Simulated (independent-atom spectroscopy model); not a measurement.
**Tl₂CrO₄: photoelectron survey**

Material: Tl₂CrO₄, density 6.956 g/cm³ (from a DFT-relaxed cell). Peak areas are calculated for a homogeneous solid (computed cross sections, dipole angular factors, TPP-2M paths, tabulated binding energies of the elements, no chemical shifts). The TPP-2M gap parameter is set to 0, which shortens the paths if the solid is an insulator. Listed are full shells bound by more than 14 eV, with kinetic energy above 150 eV and area above 1 % of the strongest (a doublet is listed only if both partners pass the cuts on binding and kinetic energy, and then whole if its stronger partner passes 1 %); Auger lines and the 2s levels of N, O and F are left out, and shallow levels are bands in real solids.

Conditions: photon energy 1253.6 eV, 54.7° between source and analyser.

```
binding energy (eV)  assignment  relative intensity
               42.2       Cr 3p                 5.0
               73.5    Tl 5p3/2                 8.8
               74.1       Cr 3s                 2.3
               94.6    Tl 5p1/2                 3.3
              117.8    Tl 4f7/2               100.0
              122.2    Tl 4f5/2                78.1
              136.0       Tl 5s                 3.5
              385.0    Tl 4d5/2                71.2
              405.7    Tl 4d3/2                46.9
              532.0        O 1s                34.7
              574.1    Cr 2p3/2                22.0
              583.8    Cr 2p1/2                11.2
              609.5    Tl 4p3/2                27.4
              696.0       Cr 2s                 8.4
              720.5    Tl 4p1/2                 7.5
              846.2       Tl 4s                 6.2
```

Q: How do the shares of the listed intensity compare with the atomic fractions?

A: Tl: 80.8 % of the intensity, 28.6 % of the atoms; Cr: 11.2 % of the intensity, 14.3 % of the atoms; O: 8.0 % of the intensity, 57.1 % of the atoms. Subshell cross sections and mean free paths differ from peak to peak.
